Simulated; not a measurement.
Input and command of a calculation (plane waves; scalar-relativistic PAW potentials unless the input names others):

```yaml
crystal:
  lattice:
    - [2.898413667, 0.0, 0.0]
    - [-1.4492068335, 2.5100998663, 0.0]
    - [0.0, 0.0, 26.949029759]
  atoms:
    - { symbol: C, position: [0.6666666667, 0.3333333333, 0.3154102421] }
    - { symbol: W, position: [0.0, 0.0, 0.3678724629] }
    - { symbol: C, position: [0.6666666667, 0.3333333333, 0.4203346839] }
    - { symbol: W, position: [-0.0007641813, -0.0016865829, 0.472707729] }
    - { symbol: C, position: [0.6673871268, 0.3349612654, 0.5257621837] }
    - { symbol: W, position: [0.0004801141, -0.0001889713, 0.5784703469] }
    - { symbol: O, position: [0.0088584014, 0.0169414845, 0.6497363274] }
    - { symbol: H, position: [0.1961723722, 0.3752505192, 0.664749026] }
basis:
  ecutwfc: "800 eV"
kpoints:
  mp_grid: { grid: [12, 12, 1] }
hamiltonian:
  xc: pbesol
scf:
  occupations: { method: gaussian, width: 0.1 }
output:
  forces: true
  eigenvalues: true
efield:
  axis: 3
  dipole_correction: true
  ramp_width: 0.04
```

```bash
dft run input.yaml --threads 2 --pin off --max-ram 5120MiB --backend cpu --events-out ev --progress --plain --runs-dir out
```

Abridged log:
```
Pseudopotentials: kind: paw
Pseudopotential: C, paw, valence charge 4, recommended cutoff 420 eV (normal)
Pseudopotential: W, paw, valence charge 14, recommended cutoff 420 eV (normal)
Pseudopotential: O, paw, valence charge 6, recommended cutoff 420 eV (normal)
Pseudopotential: H, paw, valence charge 1, recommended cutoff 420 eV (normal)
Functional definition: PBEsol
Crystal: 8 atoms, lattice volume = 196.062 Å³
Basis set: ecut = 800 eV, 10157 PW (Γ), exchange–correlation on 54×54×500 points (8 copies of the dense FFT grid, shifted against one another)
Bands: 39, of which v1, the nominal top of the filled ones, is band 31 counted from 1 (30 counted from 0)
Symmetry: 1 space group operations
Space group: P1 (ITA 1), of the structure as read, at distance tolerance 5.8e-5 Å
k-points: 74 of 144 (time reversal used)
Initial density: superposition of atomic densities (neutral atoms: chi_scale 0, normalization atom), corrected by the library's trained network
Initial wavefunctions: pseudopotential atomic-orbital guess
Functional: x = pbesol(κ = 0.804, μ = 0.12345679), c = pbesol(β = 0.046)
SCF iter   1: F=—  HF=-32083.104430 eV  |F-HF|=—  |Δ(HF+E_count)|=         —  Δρ=2.33e-2  dr2=1.94e1  ethr=1.77e-3  p=0.147 e·Å  D=1.36e-1 V/Å  ΔV_dip=-3.67 eV  dr2_dipole=8.92e0  V_vac-E_F(+/−)=3.72/7.39 eV  ⟨swp⟩=8.5  Hψ=15893  notcnv=0  defer=7
efield: sawtooth ramp at fractional position 0.9701 (placed from the atoms, in the widest stretch of the axis that holds none; the zero of the levels goes with the place), width 0.0400; the density the first Hamiltonian is built on has a dipole p = 0.147 e·Å; the dipole correction subtracts the counter field D = 1.36e-1 V/Å, which shifts the + side's vacuum level by -3.67 eV against the − side's; the planar-averaged density in the ramp window peaks in size at 3.0e-5 e/Å³
SCF iter   2: F=—  HF=-32082.858286 eV  |F-HF|=—  |Δ(HF+E_count)|=   2.46e-1  Δρ=1.55e-2  dr2=7.57e-1  ethr=1.77e-3  p=0.031 e·Å  D=2.87e-2 V/Å  ΔV_dip=-0.77 eV  dr2_dipole=2.09e-1  V_vac-E_F(+/−)=4.96/5.74 eV  ⟨swp⟩=2.7  Hψ=4736  notcnv=0  defer=204
SCF iter   3: F=—  HF=-32082.771761 eV  |F-HF|=—  |Δ(HF+E_count)|=   8.65e-2  Δρ=2.12e-3  dr2=6.08e-2  ethr=1.24e-3  p=0.063 e·Å  D=5.79e-2 V/Å  ΔV_dip=-1.56 eV  dr2_dipole=1.56e-2  V_vac-E_F(+/−)=4.79/6.35 eV  ⟨swp⟩=2.4  Hψ=3877  notcnv=0  defer=204
SCF iter   4: F=—  HF=-32082.769927 eV  |F-HF|=—  |Δ(HF+E_count)|=   1.83e-3  Δρ=6.07e-4  dr2=3.18e-3  ethr=9.97e-5  p=0.061 e·Å  D=5.66e-2 V/Å  ΔV_dip=-1.53 eV  dr2_dipole=3.38e-4  V_vac-E_F(+/−)=4.80/6.32 eV  ⟨swp⟩=1.9  Hψ=3494  notcnv=0  defer=202
SCF iter   5: F=—  HF=-32082.769831 eV  |F-HF|=—  |Δ(HF+E_count)|=   9.61e-5  Δρ=2.39e-4  dr2=3.05e-4  ethr=5.22e-6  p=0.061 e·Å  D=5.60e-2 V/Å  ΔV_dip=-1.51 eV  dr2_dipole=1.64e-5  V_vac-E_F(+/−)=4.80/6.31 eV  ⟨swp⟩=2.1  Hψ=3787  notcnv=0  defer=202
SCF iter   6: F=—  HF=-32082.769823 eV  |F-HF|=—  |Δ(HF+E_count)|=   7.89e-6  Δρ=9.80e-5  dr2=7.07e-5  ethr=5.00e-7  p=0.061 e·Å  D=5.63e-2 V/Å  ΔV_dip=-1.52 eV  dr2_dipole=1.10e-5  V_vac-E_F(+/−)=4.79/6.31 eV  ⟨swp⟩=2.1  Hψ=3852  notcnv=0  defer=202
SCF iter   7: F=—  HF=-32082.769768 eV  |F-HF|=—  |Δ(HF+E_count)|=   5.52e-5  Δρ=5.54e-5  dr2=1.97e-5  ethr=1.16e-7  p=0.061 e·Å  D=5.65e-2 V/Å  ΔV_dip=-1.52 eV  dr2_dipole=8.37e-7  V_vac-E_F(+/−)=4.79/6.31 eV  ⟨swp⟩=1.5  Hψ=3217  notcnv=0  defer=202
SCF iter   8: F=—  HF=-32082.769767 eV  |F-HF|=—  |Δ(HF+E_count)|=   9.53e-7  Δρ=1.96e-5  dr2=1.55e-6  ethr=3.22e-8  p=0.061 e·Å  D=5.66e-2 V/Å  ΔV_dip=-1.53 eV  dr2_dipole=3.63e-8  V_vac-E_F(+/−)=4.79/6.31 eV  ⟨swp⟩=2.0  Hψ=3502  notcnv=0  defer=202
SCF iter   9: F=—  HF=-32082.769767 eV  |F-HF|=—  |Δ(HF+E_count)|=   1.12e-8  Δρ=4.25e-6  dr2=1.05e-7  ethr=2.54e-9  p=0.061 e·Å  D=5.67e-2 V/Å  ΔV_dip=-1.53 eV  dr2_dipole=8.18e-9  V_vac-E_F(+/−)=4.79/6.31 eV  ⟨swp⟩=2.1  Hψ=4053  notcnv=0  defer=202
SCF iter  10: F=-32082.769767 eV  HF=-32082.769767 eV  |F-HF|=2.60e-9  |Δ(HF+E_count)|=   1.79e-8  Δρ=1.22e-6  dr2=7.37e-9  ethr=1.64e-10  p=0.061 e·Å  D=5.67e-2 V/Å  ΔV_dip=-1.53 eV  dr2_dipole=5.33e-10  V_vac-E_F(+/−)=4.79/6.31 eV  ⟨swp⟩=16.5  Hψ=16013  notcnv=0
SCF 1 converged in 10 iterations: F = -32082.769767 eV  dr2 = 7.37e-9
SCF converged after 10 iterations
Free energy (F): -32082.769767 eV
Harris-Foulkes:  -32082.769767 eV  (|F-HF|=2.60e-9)
Internal energy: -32082.747774 eV  (E = F + TS)
E sigma→0 (E₀):  -32082.758771 eV
Entropy (-TS):   -0.021993 eV (-2.749 meV/atom)
Fermi energy:    3.316668 eV
Dipole field:    D = 0.056625 V/Å  (p = 0.061354 e·Å, saw-weighted, corrected)
Work function:   Φ+ = 4.7854 eV   Φ− = 6.3114 eV
Levels:          The Fermi level and band energies are counted from a zero that moves with the ramp; work functions are not
--- Forces (eV/Å), atoms counted from 1 ---
  atom   1  C      0.00030030     0.00251360     4.76695865
  atom   2  W     -0.00025140     0.00039674    -5.60986499
  atom   3  C      0.00086579    -0.00028905     0.84512889
  atom   4  W     -0.00141107    -0.00254910     0.00253337
  atom   5  C      0.00264316     0.00253925     0.00210217
  atom   6  W     -0.00160197    -0.00213085    -0.00678649
  atom   7  O      0.00173399     0.04008351     0.01788532
  atom   8  H     -0.00227771    -0.04056498    -0.01790234
```

Apart from outputs, empty bands and the relaxation, which only the reference makes, the input differs from a reference run on usual settings in basis.ecutwfc: 420 → "800 eV". The reference, at the same geometry, ended its own course with largest force 5.610 eV/Å (on an atom or along a direction that it held fixed), no gap on the mesh. This run converged in 10 SCF iterations with an energy at zero smearing 3.15 meV/atom below the reference's, largest force 5.610 eV/Å, no gap on the mesh.

It took 32 s on 2 threads of Intel(R) Xeon(R) 6975P-C (Granite Rapids), with other jobs on the host, peak memory 1.4 GiB.